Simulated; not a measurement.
# CoSb3: single points about a listed cell

Aim: see how energy, forces, stress and gap of CoSb3 answer to further strains and shifts, distortions that keep the symmetry. Nothing is relaxed unless a step says so.

Computed with an electronic-structure code (DFT PBE, scalar-relativistic, plane waves, PAW, unless a step's input says otherwise).

### 1 Starting point

The structure is cubic, space group Im-3 (No. 204). The conventional cell has a = 9.035 Å, b = 9.035 Å, c = 9.035 Å, α = 90.00°, β = 90.00°, γ = 90.00°. Around Co (site symmetry -3) lie 6 Sb at 2.52 Å. Sb (site symmetry m) is surrounded by 2 Co at 2.52 Å and 2 Sb at 2.89 to 2.98 Å.

Coordinates:

```cif
data_structure
_symmetry_space_group_name_H-M 'P 1'
_symmetry_Int_Tables_number 1
_cell_length_a 7.8243
_cell_length_b 7.8243
_cell_length_c 7.8243
_cell_angle_alpha 109.471
_cell_angle_beta 109.471
_cell_angle_gamma 109.471
_cell_volume 368.73
loop_
_atom_site_label
_atom_site_type_symbol
_atom_site_fract_x
_atom_site_fract_y
_atom_site_fract_z
_atom_site_occupancy
Co1 Co 0.50000 0.50000 0.50000 1
Co2 Co 0.00000 0.00000 0.50000 1
Co3 Co 0.50000 0.00000 0.00000 1
Co4 Co 0.00000 0.50000 0.00000 1
Sb1 Sb 0.49530 0.16020 0.33510 1
Sb2 Sb 0.82510 0.16020 0.66490 1
Sb3 Sb 0.50470 0.83980 0.66490 1
Sb4 Sb 0.17490 0.83980 0.33510 1
Sb5 Sb 0.33510 0.49530 0.16020 1
Sb6 Sb 0.66490 0.82510 0.16020 1
Sb7 Sb 0.66490 0.50470 0.83980 1
Sb8 Sb 0.33510 0.17490 0.83980 1
Sb9 Sb 0.16020 0.33510 0.49530 1
Sb10 Sb 0.16020 0.66490 0.82510 1
Sb11 Sb 0.83980 0.66490 0.50470 1
Sb12 Sb 0.83980 0.33510 0.17490 1
```

The structure comes from the Crystallography Open Database.

### 2 A distortion that keeps the symmetry

Against the listed cell: strain xx, yy, zz, yz, xz, xy = +3.0, +3.0, +3.0, +0.0, +0.0, +0.0 %; atoms moved by 0.06 Å root mean square, at most 0.07 Å.

input.yaml

```yaml
crystal:
  lattice:
    - [-4.652509112, 4.652509112, 4.652509112]
    - [4.652509112, -4.652509112, 4.652509112]
    - [4.652509112, 4.652509112, -4.652509112]
  atoms:
    - { symbol: Co, position: [0.5, 0.5, 0.5] }
    - { symbol: Co, position: [0.0, 0.0, 0.5] }
    - { symbol: Co, position: [0.5, 0.0, 0.0] }
    - { symbol: Co, position: [0.0, 0.5, 0.0] }
    - { symbol: Sb, position: [0.4844973254, 0.1552761795, 0.3292211459] }
    - { symbol: Sb, position: [0.8260550335, 0.1552761795, 0.6707788541] }
    - { symbol: Sb, position: [0.5155026746, 0.8447238205, 0.6707788541] }
    - { symbol: Sb, position: [0.1739449665, 0.8447238205, 0.3292211459] }
    - { symbol: Sb, position: [0.3292211459, 0.4844973254, 0.1552761795] }
    - { symbol: Sb, position: [0.6707788541, 0.8260550335, 0.1552761795] }
    - { symbol: Sb, position: [0.6707788541, 0.5155026746, 0.8447238205] }
    - { symbol: Sb, position: [0.3292211459, 0.1739449665, 0.8447238205] }
    - { symbol: Sb, position: [0.1552761795, 0.3292211459, 0.4844973254] }
    - { symbol: Sb, position: [0.1552761795, 0.6707788541, 0.8260550335] }
    - { symbol: Sb, position: [0.8447238205, 0.6707788541, 0.5155026746] }
    - { symbol: Sb, position: [0.8447238205, 0.3292211459, 0.1739449665] }
basis:
  ecutwfc: 420
kpoints:
  mp_grid: { grid: [6, 6, 6] }
hamiltonian:
  xc: pbe
scf:
  occupations: { method: gaussian, width: 0.05 }
output:
  forces: true
  stress: true
  eigenvalues: true
```

On the command line:

```bash
> dft run input.yaml --threads 4 --pin off --max-ram 11264MiB --backend cpu --events-out ev --progress --plain --runs-dir out
```

The program printed, shortened:

```text
Warning: RAYON_NUM_THREADS=4 ignored (pool sized by the plan → 4); use --threads N
[...]
Pseudopotentials: kind: paw
Pseudopotential: Co, paw, valence charge 17, recommended cutoff 420 eV (normal), Co.paw
Pseudopotential: Sb, paw, valence charge 15, recommended cutoff 420 eV (normal), Sb.paw
Functional definition: PBE
[...]
Crystal: 16 atoms, lattice volume = 402.830 Å³
Basis set: ecut = 420 eV, 7803 PW (Γ), exchange–correlation on 108×108×108 points (8 copies of the dense FFT grid, shifted against one another)
Bands: 149, of which v1, the nominal top of the filled ones, is band 124 counted from 1 (123 counted from 0)
Symmetry: 24 space group operations
Space group: Im-3 (ITA 204), of the structure as read, at distance tolerance 7.4e-5 Å
k-points: 18 of 216
[...]
SCF iter   1: F=—  HF=-98320.797089 eV  |F-HF|=—  |Δ(HF+E_count)|=         —  Δρ=3.83e-3  dr2=4.78e-2  ethr=1.77e-3  ⟨swp⟩=6.0  Hψ=9915  notcnv=0  defer=96
[...]
SCF iter   9: F=-98320.801328 eV  HF=-98320.801328 eV  |F-HF|=7.88e-8  |Δ(HF+E_count)|=   1.49e-7  Δρ=4.60e-6  dr2=9.91e-8  ethr=4.03e-11  ⟨swp⟩=9.6  Hψ=11634  notcnv=0
[...]
SCF converged after 9 iterations
Free energy (F): -98320.801328 eV
[...]
E sigma→0 (E₀):  -98320.801327 eV
Entropy (-TS):   -0.000002 eV (-0.000 meV/atom)
Fermi energy:    10.556697 eV
[...]
--- Forces (eV/Å), atoms counted from 1 ---
  atom   1  Co     0.00000000    -0.00000000    -0.00000000
  atom   2  Co     0.00000000    -0.00000000     0.00000000
  atom   3  Co     0.00000000    -0.00000000     0.00000000
  atom   4  Co     0.00000000    -0.00000000     0.00000000
  atom   5  Sb    -0.00000000     0.26898377     0.42189277
  atom   6  Sb     0.00000000    -0.26898377     0.42189277
  atom   7  Sb     0.00000000    -0.26898377    -0.42189277
  atom   8  Sb    -0.00000000     0.26898377    -0.42189277
[...]
--- Stress (GPa, compression-positive) ---
       -4.352083      -0.000000       0.000000
       -0.000000      -4.352083       0.000000
       -0.000000      -0.000000      -4.352083
  P = ⅓ Tr σ = -4.3521 GPa (-43.521 kbar)
--- Band table (eV; the first three rows and the last of 18) ---
[...]
```

Wall time 22 s (4 threads of Arm Neoverse V1, shared host); peak memory 1.9 GiB.

### 3 Changing settings: chi_scale 0.0

input.yaml, as its differences from that of step 2:

```diff
@@ -30,5 +30,6 @@
   occupations: { method: gaussian, width: 0.05 }
+  initial_density: { chi_scale: 0.0 }
 output:
   forces: true
+  eigenvalues: true
   stress: true
-  eigenvalues: true
```

On the command line:

```bash
> dft run input.yaml --threads 4 --pin off --max-ram 11264MiB --backend cpu --events-out ev --progress --plain --runs-dir out
```

The program printed, shortened:

```text
Warning: RAYON_NUM_THREADS=4 ignored (pool sized by the plan → 4); use --threads N
[...]
[... 4 set-up lines as earlier in the session ...]
[...]
Crystal: 16 atoms, lattice volume = 402.830 Å³
Basis set: ecut = 420 eV, 7803 PW (Γ), exchange–correlation on 108×108×108 points (8 copies of the dense FFT grid, shifted against one another)
Bands: 149, of which v1, the nominal top of the filled ones, is band 124 counted from 1 (123 counted from 0)
[... 2 set-up lines as earlier in the session ...]
k-points: 18 of 216
[...]
SCF converged after 13 iterations
Free energy (F): -98320.801328 eV
[...]
E sigma→0 (E₀):  -98320.801327 eV
Entropy (-TS):   -0.000002 eV (-0.000 meV/atom)
Fermi energy:    10.556722 eV
[...]
--- Forces (eV/Å), atoms counted from 1 ---
  atom   1  Co     0.00000000    -0.00000000     0.00000000
  atom   2  Co    -0.00000000    -0.00000000    -0.00000000
  atom   3  Co     0.00000000    -0.00000000     0.00000000
  atom   4  Co     0.00000000    -0.00000000     0.00000000
  atom   5  Sb    -0.00000000     0.26899479     0.42188422
  atom   6  Sb     0.00000000    -0.26899479     0.42188422
  atom   7  Sb     0.00000000    -0.26899479    -0.42188422
  atom   8  Sb    -0.00000000     0.26899479    -0.42188422
[...]
--- Stress (GPa, compression-positive) ---
       -4.352123      -0.000000      -0.000000
       -0.000000      -4.352123       0.000000
        0.000000      -0.000000      -4.352123
  P = ⅓ Tr σ = -4.3521 GPa (-43.521 kbar)
--- Band table (eV; the first three rows and the last of 18) ---
[...]
```

It took 31 s on 4 threads of Arm Neoverse V1, shared host; peak memory 1.8 GiB.

```tsv
run	ending	energy change	pressure (GPa)	gap (eV)	force (eV/Å)	cycles	time
step 2	converged	0	-4.4	0.24	0.50	9	22 s
variant	converged	0.0 meV/atom	-4.4	0.24	0.50	13	31 s
```

Same state: the changed start leaves the energy within 0.5 meV/atom. Cost: 13 SCF cycles against 9.

### 4 Strain and moves within the space group

What differs from the listed cell: strain xx, yy, zz, yz, xz, xy = -3.5, -3.5, -3.5, +0.0, +0.0, +0.0 %; atoms moved by 0.10 Å root mean square, at most 0.12 Å.

input.yaml

```yaml
crystal:
  lattice:
    - [-4.361140037, 4.361140037, 4.361140037]
    - [4.361140037, -4.361140037, 4.361140037]
    - [4.361140037, 4.361140037, -4.361140037]
  atoms:
    - { symbol: Co, position: [0.5, 0.5, 0.5] }
    - { symbol: Co, position: [0.0, 0.0, 0.5] }
    - { symbol: Co, position: [0.5, 0.0, 0.0] }
    - { symbol: Co, position: [0.0, 0.5, 0.0] }
    - { symbol: Sb, position: [0.5076077325, 0.1729722837, 0.3346354488] }
    - { symbol: Sb, position: [0.8383368349, 0.1729722837, 0.6653645512] }
    - { symbol: Sb, position: [0.4923922675, 0.8270277163, 0.6653645512] }
    - { symbol: Sb, position: [0.1616631651, 0.8270277163, 0.3346354488] }
    - { symbol: Sb, position: [0.3346354488, 0.5076077325, 0.1729722837] }
    - { symbol: Sb, position: [0.6653645512, 0.8383368349, 0.1729722837] }
    - { symbol: Sb, position: [0.6653645512, 0.4923922675, 0.8270277163] }
    - { symbol: Sb, position: [0.3346354488, 0.1616631651, 0.8270277163] }
    - { symbol: Sb, position: [0.1729722837, 0.3346354488, 0.5076077325] }
    - { symbol: Sb, position: [0.1729722837, 0.6653645512, 0.8383368349] }
    - { symbol: Sb, position: [0.8270277163, 0.6653645512, 0.4923922675] }
    - { symbol: Sb, position: [0.8270277163, 0.3346354488, 0.1616631651] }
basis:
  ecutwfc: 420
kpoints:
  mp_grid: { grid: [6, 6, 6] }
hamiltonian:
  xc: pbe
scf:
  occupations: { method: gaussian, width: 0.05 }
output:
  forces: true
  stress: true
  eigenvalues: true
```

On the command line:

```bash
> dft run input.yaml --threads 4 --pin off --max-ram 11264MiB --backend cpu --events-out ev --progress --plain --runs-dir out
```

The program printed, shortened:

```text
Warning: RAYON_NUM_THREADS=4 ignored (pool sized by the plan → 4); use --threads N
[...]
[... 4 set-up lines as earlier in the session ...]
[...]
Crystal: 16 atoms, lattice volume = 331.788 Å³
Basis set: ecut = 420 eV, 6531 PW (Γ), exchange–correlation on 108×108×108 points (8 copies of the dense FFT grid, shifted against one another)
Bands: 149, of which v1, the nominal top of the filled ones, is band 124 counted from 1 (123 counted from 0)
[... 1 set-up line as earlier in the session ...]
Space group: Im-3 (ITA 204), of the structure as read, at distance tolerance 6.9e-5 Å
k-points: 18 of 216
[...]
SCF converged after 9 iterations
Free energy (F): -98317.876944 eV
[...]
E sigma→0 (E₀):  -98317.876944 eV
Entropy (-TS):   -0.000001 eV (-0.000 meV/atom)
Fermi energy:    14.167086 eV
[...]
--- Forces (eV/Å), atoms counted from 1 ---
  atom   1  Co     0.00000000    -0.00000000     0.00000000
  atom   2  Co     0.00000000    -0.00000000    -0.00000000
  atom   3  Co     0.00000000    -0.00000000     0.00000000
  atom   4  Co     0.00000000    -0.00000000    -0.00000000
  atom   5  Sb    -0.00000000    -0.11563417    -1.78296685
  atom   6  Sb     0.00000000     0.11563417    -1.78296685
  atom   7  Sb     0.00000000     0.11563417     1.78296685
  atom   8  Sb    -0.00000000    -0.11563417     1.78296685
[...]
--- Stress (GPa, compression-positive) ---
       17.317034      -0.000000      -0.000000
       -0.000000      17.317034      -0.000000
       -0.000000       0.000000      17.317034
  P = ⅓ Tr σ = 17.3170 GPa (173.170 kbar)
--- Band table (eV; the first three rows and the last of 18) ---
[...]
```

It took 20 s on 4 threads of Arm Neoverse V1, shared host; peak memory 1.6 GiB.

### 5 Variant: xc_grid 1, hubbard.sites [{species: Co, l: d, u_eff: 1.0}], hubbard.double_counting fll, eigensolver.kind davidson

input.yaml, as its differences from that of step 4:

```diff
@@ -24,2 +24,3 @@
   ecutwfc: 420
+  xc_grid: 1
 kpoints:
@@ -28,7 +29,9 @@
   xc: pbe
+  hubbard: { sites: [{ species: Co, l: d, u_eff: 1.0 }], double_counting: fll }
 scf:
   occupations: { method: gaussian, width: 0.05 }
+  eigensolver: { kind: davidson }
 output:
   forces: true
+  eigenvalues: true
   stress: true
-  eigenvalues: true
```

On the command line:

```bash
> dft run input.yaml --threads 4 --pin off --max-ram 11264MiB --backend cpu --events-out ev --progress --plain --runs-dir out
```

The program printed, shortened:

```text
Warning: RAYON_NUM_THREADS=4 ignored (pool sized by the plan → 4); use --threads N
Co: projections on atomic orbitals take those of the free atom [Ne] 3s2 3p6 3d7 4s2, of charge +0.00 (hamiltonian.pseudopotentials.projection_atoms); the dataset's partial waves leave at most 1.4e-6 of an orbital's norm unspanned inside its sphere
Sb: projections on atomic orbitals take those of the free atom [Kr] 4d10 5s2 5p3, of charge +0.00 (hamiltonian.pseudopotentials.projection_atoms); the dataset's partial waves leave at most 3.6e-6 of an orbital's norm unspanned inside its sphere
[...]
[... 4 set-up lines as earlier in the session ...]
[...]
SCF converged after 13 iterations
Free energy (F): -98315.043354 eV
[...]
E sigma→0 (E₀):  -98315.043342 eV
Entropy (-TS):   -0.000024 eV (-0.002 meV/atom)
Fermi energy:    14.155073 eV
[...]
--- Forces (eV/Å), atoms counted from 1 ---
  atom   1  Co     0.00000000    -0.00000000    -0.00000000
  atom   2  Co     0.00000000    -0.00000000    -0.00000000
  atom   3  Co     0.00000000    -0.00000000     0.00000000
  atom   4  Co     0.00000000    -0.00000000     0.00000000
  atom   5  Sb    -0.00000000    -0.11885227    -1.78209565
  atom   6  Sb     0.00000000     0.11885227    -1.78209565
  atom   7  Sb     0.00000000     0.11885227     1.78209565
  atom   8  Sb    -0.00000000    -0.11885227     1.78209565
[...]
--- Stress (GPa, compression-positive) ---
       17.083459      -0.000000       0.000000
       -0.000000      17.083459      -0.000000
        0.000000       0.000000      17.083459
  P = ⅓ Tr σ = 17.0835 GPa (170.835 kbar)
--- Band table (eV; the first three rows and the last of 18) ---
[...]
Occupation matrices written to <dir>
```

Run time: 46 s. Hardware: 4 threads of Arm Neoverse V1, shared host; peak memory 1.9 GiB.

```tsv
run	ending	energy change	pressure (GPa)	gap (eV)	force (eV/Å)	cycles	time
step 4	converged	0	17.3	0.24	1.79	9	20 s
variant	converged	+177.1 meV/atom (U changed: no physical gain or loss)	17.1	0.17	1.79	13	46 s
```

Changing the numerical grids, Hubbard U and solver moves the energy by +177.1 meV/atom, and the gap on the mesh goes from 0.24 to 0.17 eV. The U term adds an energy of its own, so the shift says nothing about which run is better. Cost: 13 SCF cycles against 9, 46 s against 20 s.

### 6 All points side by side

| step | case | energy (meV/atom) | pressure (GPa) | largest force (eV/Å) | gap on the mesh (eV) |
| --- | --- | --- | --- | --- | --- |
|  | listed cell, run earlier | 0 | 2.5 | 0.19 | 0.15 |
| 2 | a distortion that keeps the symmetry | +26.4 | -4.4 | 0.50 | 0.24 |
| 4 | strain and moves within the space group | +209.1 | 17.3 | 1.79 | 0.24 |

Energies are counted from the listed cell, with the smearing taken to zero. 

**Reading.** The listed cell carries 2.5 GPa and forces up to 0.19 eV/Å at this level, so it is not this functional's equilibrium. Every comparable distortion costs energy. The costliest is step 4, at 209 meV/atom. Among the distorted cells of the listed formula and level the largest force, 1.79 eV/Å, comes in step 4, shared by 12 atoms. Spin-orbit coupling is left out, which matters for the bands of Sb.
